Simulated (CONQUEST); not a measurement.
**CuI (Marshite) under changes of volume**

One of the cells (27.859 Å³/atom); the others are scaled copies at fixed shape and fractional positions:

```
I Cu
1.0
     4.28719    0.00000    0.00000
     0.00000    4.28719    0.00000
     0.00000    0.00000    6.06300
I Cu
2 2
Direct
  0.00000 0.00000 0.00000
  0.50000 0.50000 0.50000
  0.00000 0.50000 0.25000
  0.50000 0.00000 0.75000
```

```yaml
Program: CONQUEST 1.3
Functional: PBE
Potentials_or_basis: PseudoDojo NC PBE, DZP, grid of 48 × 48 × 64 points
k_mesh: 6 × 6 × 5
Occupations: fermi-dirac, width 0.05 eV
Spin: no spin polarisation
```

```tsv
volume (Å³/atom)	energy over the lowest point (meV/atom)	pressure (GPa)	gap on the mesh (eV)
26.188	35.00	4.5	1.67
26.745	21.45	3.4	1.60
27.302	11.40	2.4	1.53
27.859	4.60	1.5	1.47
28.417	0.99	0.7	1.41
28.974	0.00	-0.1	1.35
29.531	?	?	?
```

Question: What does the run at 29.531 Å³/atom give?

Answer: Energy over the lowest point 1.35 meV/atom; pressure -0.7 GPa; gap on the mesh 1.29 eV.

Worked out: A Birch-Murnaghan fit of order 3 (a polynomial in V^(-2/3)) to the other rows has its minimum at 28.89 Å³/atom with B0 = V·E''(V) = 39 GPa and B' = 3.1. It gives 1.68 meV/atom at 29.531 Å³/atom, against the run's 1.35, and -dE/dV = -0.8 GPa, against -0.7. A straight line through the other rows of the gap, of slope -3.15 eV per unit of ln V, extrapolates to 1.29 eV, against the run's 1.29.

Energies are extrapolated to zero smearing.

Caveats: spin-orbit coupling is left out, which moves the levels of the heavy elements; an odd mesh through Γ misses points on the zone boundary, where band edges often lie; the basis of atomic orbitals isn't converged, which shifts pressures, moduli and gaps; the run breaks the cell's symmetry a little (some runs).

Time and hardware: 7 timed runs behind this (PBE equation of state) took 64 to 90 s of wall time each (median 82 s), on one thread of Intel Xeon Platinum 8375C (Ice Lake). Launch command: `Conquest`. The hosts were shared, so the times are rough.
